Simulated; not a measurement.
The system is Ta2O5.

```xyz
7
Lattice="3.8414 0.0000 0.0000 0.0000 3.8627 0.0000 -1.8189 0.0000 6.5290" Properties=species:S:1:pos:R:3 pbc="T T T"
Ta    0.9667    0.0000    1.3625
Ta    1.0558    0.0000    5.1665
O     1.0112    0.0000    3.2645
O     2.8771    0.0000    0.8447
O    -0.8547    0.0000    5.6843
O     0.9311    1.9314    1.3167
O     1.0914    1.9314    5.2123
```

The cell comes from a database or a generator and needn't be the stable form of this composition.

Below is the output of the program for this cell. Logs are shortened: lines on timing, memory, paths and dates and some standing lists are left out, and cuts for length are marked.

```text
Warning: RAYON_NUM_THREADS=4 ignored (pool sized by the plan → 4); use --threads N
Engine: dft, aarch64-unknown-linux-gnu
Pseudopotentials: kind: paw
Pseudopotential: Ta, paw, valence charge 13, recommended cutoff 420 eV (normal), Ta.paw
Pseudopotential: O, paw, valence charge 6, recommended cutoff 420 eV (normal), O.paw
Functional definition: PBE
  parameter kappa = 0.804
  parameter beta = 0.06672455060314922
  exchange = pbe_x(kappa = kappa, mu = beta*pi^2/3)
  correlation = pbe_c(beta = beta)
Crystal: 7 atoms, lattice volume = 96.878 Å³
Basis set: ecut = 420 eV, 1913 PW (Γ), exchange–correlation on 54×54×96 points (8 copies of the dense FFT grid, shifted against one another)
Bands: 35, of which v1, the nominal top of the filled ones, is band 28 counted from 1 (27 counted from 0)
Symmetry: 4 space group operations
Space group: P2/m (ITA 10), of the structure as read, at distance tolerance 4.6e-5 Å
k-points: 60 of 196
Non-local potential: Ta, projectors of the file, l = 0: 3, l = 1: 2, l = 2: 2, l = 3: 1
Non-local potential: O, projectors of the file, l = 0: 2, l = 1: 2, l = 2: 1
PAW form: soft (Blöchl's): semilocal exchange-correlation on the pseudo side does not see the compensation charge
PAW one-centre angular grid: Ta, 590 points (default); XC on 64 Gauss nodes
PAW one-centre angular grid: O, 110 points (default); XC on 64 Gauss nodes
Initial density: superposition of atomic densities (neutral atoms: chi_scale 0, normalization atom), corrected by the library's trained network
Initial wavefunctions: pseudopotential atomic-orbital guess
Functional: x = pbe(κ = 0.804, μ = 0.2195149727645171), c = pbe(β = 0.06672455060314922)
SCF iter   1: F=—  HF=-22709.178861 eV  |F-HF|=—  |Δ(HF+E_count)|=         —  Δρ=3.64e-3  dr2=8.41e-3  ethr=1.77e-3  ⟨swp⟩=6.0  Hψ=8752  notcnv=0
preconditioner: auto → Resta (q_TF=auto, 2.490 Å⁻¹)  ε∞=5.3  [insulator: Δε(μ)=2.324 eV  Ē_g=11.440 eV  σ=0.011 eV  W_gap=1.00  n_scr=26 (ndim 8)  ℏωp=23.9 eV  f_vac=0.158  D(μ)=0.00/eV (n_scr^D=0)  ε∞_Penn≈5.3]
SCF iter   2: F=—  HF=-22709.178639 eV  |F-HF|=—  |Δ(HF+E_count)|=   2.22e-4  Δρ=1.54e-3  dr2=1.29e-3  ethr=1.50e-5  ⟨swp⟩=2.0  Hψ=3762  notcnv=0  defer=84
SCF iter   3: F=—  HF=-22709.178959 eV  |F-HF|=—  |Δ(HF+E_count)|=   3.20e-4  Δρ=8.00e-4  dr2=3.47e-4  ethr=2.30e-6  ⟨swp⟩=2.0  Hψ=3193  notcnv=0  defer=84
SCF iter   4: F=—  HF=-22709.179172 eV  |F-HF|=—  |Δ(HF+E_count)|=   2.13e-4  Δρ=1.70e-4  dr2=2.18e-5  ethr=6.20e-7  ⟨swp⟩=2.7  Hψ=3828  notcnv=0  defer=84
SCF iter   5: F=—  HF=-22709.178254 eV  |F-HF|=—  |Δ(HF+E_count)|=   9.18e-4  Δρ=8.77e-5  dr2=6.44e-6  ethr=3.89e-8  ⟨swp⟩=2.0  Hψ=3560  notcnv=0  defer=84
SCF iter   6: F=—  HF=-22709.178254 eV  |F-HF|=—  |Δ(HF+E_count)|=   2.73e-7  Δρ=1.92e-5  dr2=2.81e-7  ethr=1.15e-8  ⟨swp⟩=2.0  Hψ=3122  notcnv=0  defer=84
SCF iter   7: F=-22709.178254 eV  HF=-22709.178254 eV  |F-HF|=1.85e-8  |Δ(HF+E_count)|=   3.11e-7  Δρ=6.30e-6  dr2=3.56e-8  ethr=1.79e-10  ⟨swp⟩=13.9  Hψ=14849  notcnv=0
SCF 1 converged in 7 iterations: F = -22709.178254 eV  dr2 = 3.56e-8
  greatest PAW one-centre occupation: 0.999 electrons in one spin orbital (limit 2), on the Ta atom at site 1 (counted from 0), in its partial waves of l = 0
SCF converged after 7 iterations
Free energy (F): -22709.178254 eV
Harris-Foulkes:  -22709.178254 eV  (|F-HF|=1.85e-8)
Internal energy: -22709.178254 eV  (E = F + TS)
E sigma→0 (E₀):  -22709.178254 eV
Fermi energy:    8.204508 eV
--- Per-component energies (eV) ---
  E_band       = -546.615867
  E_kinetic    = 1601.976106
  E_local      = -4423.331037  (includes V_loc(G=0)·N_el)
  E_nonlocal   = 268.821657
  E_hartree    = 1643.343853
  E_xc         = -802.995190
  E_vxc        = -874.792879  (∫ρ·V_xc dr)
  E_paw        = -17584.974609  (= ΣΔE_a)
  E_vpaw       = -405.990870  (= ΣTr[D̂ρ^β])
  E_aug_tail   = 0.012440  (compensation charges beyond the density's cutoff)
  E_ewald      = -3412.031471
  E_smearing   = -0.000000  (= −TS)
  E_closure    = 0.000000  (closes the sum)
  Σ components = -22709.178254   (vs F -22709.178254, Δ=0.00e0)
--- Forces (eV/Å), atoms counted from 1 ---
  atom   1  Ta     0.02094670    -0.00000000    -0.02288396
  atom   2  Ta    -0.02094670     0.00000000     0.02288396
  atom   3  O     -0.00000000     0.00000000     0.00000000
  atom   4  O      0.00559789     0.00000000     0.06916789
  atom   5  O     -0.00559789    -0.00000000    -0.06916789
  atom   6  O      0.00567271     0.00000000     0.03149261
  atom   7  O     -0.00567271    -0.00000000    -0.03149261
  max |Σ_I F_I| component: 6.94e-18 eV/Å
--- Stress (GPa, compression-positive) ---
        3.853865       0.000000      -0.003142
        0.000000       4.610349       0.000000
       -0.003142       0.000000       4.041167
  P = ⅓ Tr σ = 4.1685 GPa (41.685 kbar)
--- Band table (eV; the first three rows and the last of 60) ---
  k-point 0: bands = ["-60.6674", "-60.6592", "-27.4588", "-27.2742", "-27.2177", "-27.2118", "-27.0931", "-27.0728", "-11.3696", "-10.5769", "-9.9441", "-9.8758", "-9.8701", "2.0592", "2.0762", "2.1645", "3.8517", "3.9248", "4.5368", "4.6760", "4.9971", "5.3472", "5.6136", "6.0445", "6.1713", "6.2830", "6.4767", "6.4943", "9.4098", "9.7962", "9.9481", "11.4675", "11.5108", "12.4503", "12.9900"]
  k-point 1: bands = ["-60.6672", "-60.6594", "-27.4288", "-27.2760", "-27.2455", "-27.2139", "-27.0916", "-27.0743", "-11.2883", "-10.5815", "-10.0605", "-9.9254", "-9.7854", "1.3702", "2.0630", "2.9808", "3.9138", "4.1657", "4.4718", "4.4869", "4.8957", "5.3863", "5.7252", "6.1050", "6.1728", "6.1826", "6.3982", "6.4348", "9.3892", "9.8187", "9.9289", "11.3923", "11.6174", "12.8893", "12.9499"]
  k-point 2: bands = ["-60.6670", "-60.6596", "-27.3806", "-27.2958", "-27.2771", "-27.2124", "-27.0897", "-27.0761", "-11.1924", "-10.5884", "-10.1794", "-9.9223", "-9.7632", "1.1203", "1.9780", "3.5421", "3.9945", "4.2168", "4.3894", "4.5704", "4.6196", "5.4275", "5.8917", "6.0170", "6.1769", "6.2271", "6.3140", "6.3192", "9.3703", "9.8401", "9.9127", "11.3118", "11.7198", "12.8884", "12.9205"]
  k-point 59: bands = ["-60.6628", "-60.6607", "-27.4484", "-27.4005", "-27.2816", "-27.2234", "-27.1973", "-27.1894", "-10.3955", "-9.8843", "-9.6609", "-8.5376", "-8.4929", "1.0112", "1.6218", "1.6739", "1.8692", "2.1458", "2.1853", "2.4262", "2.7966", "3.3115", "4.5051", "4.6718", "4.8172", "6.3340", "6.9343", "7.0386", "10.3901", "12.0430", "12.5994", "13.0223", "13.4594", "13.7103", "14.4905"]
```

**Question.** What input gives this log?

**Answer.** Single point with PBE, no spin polarisation. The files as run (others can give the same):

input.yaml
```yaml
crystal:
  lattice:
    - [3.8414080139, 0.0, 0.0]
    - [0.0, 3.86271575, 0.0]
    - [-1.8189421445, 0.0, 6.5289594201]
  atoms:
    - { symbol: Ta, position: [0.35046927, 0.0, 0.20868547] }
    - { symbol: Ta, position: [0.64953073, 0.0, 0.79131453] }
    - { symbol: O, position: [0.5, 0.0, 0.5] }
    - { symbol: O, position: [0.81023943, 0.0, 0.12937875] }
    - { symbol: O, position: [0.18976057, 0.0, 0.87062125] }
    - { symbol: O, position: [0.3378757, 0.5, 0.20167071] }
    - { symbol: O, position: [0.6621243, 0.5, 0.79832929] }
hamiltonian:
  xc: pbe
  pseudopotentials: { kind: paw }
kpoints:
  mp_grid: { grid: [7, 7, 4] }
scf:
  occupations: { method: gaussian, width: 0.011 }
output:
  forces: true
  stress: true
  eigenvalues: true
  write_density: true
  write_potential: true
  elf: true
  volumetric_format: npy
```

Potentials or basis: built-in PAW.
Launch:
```sh
$ dft run input.yaml --threads 4 --pin off --max-ram 11264MiB --backend cpu --events-out ev --progress --plain --runs-dir out
```

Caveat: odd divisions of the mesh miss points on the zone boundary, where band edges often lie, so the gap on the mesh can be too wide; the pressure holds a Pulay correction of +0.6 GPa for the finite cutoff; spin-orbit coupling is left out, which moves the levels of the heavy elements.

A run of the PBE single point behind this (7 atoms in its input) needed 3.5 s of wall time on 4 threads of Arm Neoverse V2, with a peak memory of 0.47 GiB. The host was shared, so the time is rough. The program was a development build.
